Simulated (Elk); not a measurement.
**Hg: computed DOS**

```xyz
2
Lattice="3.4133 0.0000 0.0000 0.0000 5.4991 0.0000 -1.6999 0.0000 3.0241" Properties=species:S:1:pos:R:3 pbc="T T T"
Hg    0.8569    1.3748    2.4321
Hg    0.8565    4.1243    0.5920
```

The conventional cell has a = 3.413 Å, b = 5.499 Å, c = 3.469 Å, α = 90.00°, β = 119.34°, γ = 90.00°. Around Hg (atom 1) lie 12 Hg at 3.31 to 3.48 Å.

The cell is the one relaxed in the Materials Project (mp-975272), not relaxed further here; entries there can be hypothetical.

Spin–orbit coupling is left out, though it moves levels of the heavy atoms by tenths of an eV or more.

These are results of Elk 11.2.3 with local patches, DFT, PBE, all-electron APW+lo, Dirac cores, scalar-relativistic bands, not measurements.

Settings: a Γ-centred 11×6×11 k mesh, Fermi–Dirac smearing of 0.0544 eV, R·Kmax = 8 on the mean sphere radius, lmax = 10, no spin polarisation; no run of a second program bears this one out, and levels, gaps and moments can depend on Elk's basis and start.

(1) Which of the resolved shells contributes most within 0.3 eV of the Fermi level?

(2) Where is the centre of the filled Hg d states between -15 eV and the top of the filled states?

(3) Tabulate the density of states.

Results:

(1) Hg s, with 49 % of all states there; Hg p follows with 13 %.

(2) -5.78 eV from the Fermi level.

(3) States per eV and cell, averaged over 0.6 eV, from -7.3 to 5.9 eV, with energies (bin centres) from the Fermi level; empty bins are left out. The partial columns, the largest 5 alone, are parts inside the muffin-tin spheres by angular momentum, or the part between the spheres (interstitial), summed over atoms of an element.
```json
{"E (eV)": "-7.1", "total": "0.35", "Hg d": "0.17", "interstitial": "0.08", "Hg s": "0.09", "Hg p": "0.00", "Hg f": "0.00"}
{"E (eV)": "-6.5", "total": "9.53", "Hg d": "8.05", "interstitial": "1.01", "Hg s": "0.42", "Hg p": "0.05", "Hg f": "0.00"}
{"E (eV)": "-5.9", "total": "14.36", "Hg d": "13.20", "interstitial": "0.89", "Hg s": "0.19", "Hg p": "0.08", "Hg f": "0.01"}
{"E (eV)": "-5.3", "total": "10.95", "Hg d": "10.42", "interstitial": "0.38", "Hg s": "0.11", "Hg p": "0.04", "Hg f": "0.01"}
{"E (eV)": "-4.8", "total": "0.61", "Hg d": "0.32", "interstitial": "0.12", "Hg s": "0.14", "Hg p": "0.02", "Hg f": "0.00"}
{"E (eV)": "-4.2", "total": "0.52", "Hg d": "0.14", "interstitial": "0.15", "Hg s": "0.19", "Hg p": "0.03", "Hg f": "0.00"}
{"E (eV)": "-3.6", "total": "0.57", "Hg d": "0.12", "interstitial": "0.18", "Hg s": "0.23", "Hg p": "0.04", "Hg f": "0.00"}
{"E (eV)": "-3.0", "total": "0.66", "Hg d": "0.11", "interstitial": "0.21", "Hg s": "0.28", "Hg p": "0.06", "Hg f": "0.00"}
{"E (eV)": "-2.4", "total": "0.80", "Hg d": "0.12", "interstitial": "0.25", "Hg s": "0.37", "Hg p": "0.07", "Hg f": "0.00"}
{"E (eV)": "-1.9", "total": "0.81", "Hg d": "0.10", "interstitial": "0.24", "Hg s": "0.41", "Hg p": "0.06", "Hg f": "0.00"}
{"E (eV)": "-1.3", "total": "0.91", "Hg d": "0.10", "interstitial": "0.25", "Hg s": "0.50", "Hg p": "0.06", "Hg f": "0.00"}
{"E (eV)": "-0.7", "total": "1.16", "Hg d": "0.09", "interstitial": "0.30", "Hg s": "0.69", "Hg p": "0.06", "Hg f": "0.01"}
{"E (eV)": "-0.1", "total": "0.29", "Hg d": "0.02", "interstitial": "0.07", "Hg s": "0.18", "Hg p": "0.02", "Hg f": "0.00"}
{"E (eV)": "0.5", "total": "0.14", "Hg d": "0.01", "interstitial": "0.07", "Hg s": "0.01", "Hg p": "0.05", "Hg f": "0.00"}
{"E (eV)": "1.0", "total": "0.45", "Hg d": "0.02", "interstitial": "0.22", "Hg s": "0.05", "Hg p": "0.16", "Hg f": "0.00"}
{"E (eV)": "1.6", "total": "0.97", "Hg d": "0.06", "interstitial": "0.46", "Hg s": "0.11", "Hg p": "0.34", "Hg f": "0.01"}
{"E (eV)": "2.2", "total": "1.16", "Hg d": "0.07", "interstitial": "0.54", "Hg s": "0.15", "Hg p": "0.40", "Hg f": "0.01"}
{"E (eV)": "2.8", "total": "0.78", "Hg d": "0.04", "interstitial": "0.35", "Hg s": "0.11", "Hg p": "0.27", "Hg f": "0.01"}
{"E (eV)": "3.3", "total": "0.95", "Hg d": "0.05", "interstitial": "0.42", "Hg s": "0.12", "Hg p": "0.34", "Hg f": "0.01"}
{"E (eV)": "3.9", "total": "0.94", "Hg d": "0.06", "interstitial": "0.42", "Hg s": "0.10", "Hg p": "0.34", "Hg f": "0.01"}
{"E (eV)": "4.5", "total": "1.04", "Hg d": "0.07", "interstitial": "0.47", "Hg s": "0.09", "Hg p": "0.39", "Hg f": "0.01"}
{"E (eV)": "5.1", "total": "0.94", "Hg d": "0.07", "interstitial": "0.42", "Hg s": "0.08", "Hg p": "0.35", "Hg f": "0.01"}
{"E (eV)": "5.7", "total": "1.01", "Hg d": "0.07", "interstitial": "0.45", "Hg s": "0.08", "Hg p": "0.39", "Hg f": "0.01"}
```

Cost: the Elk run behind this (2 atoms in its input) took 3.7 min of wall time on one thread (processor not recorded).
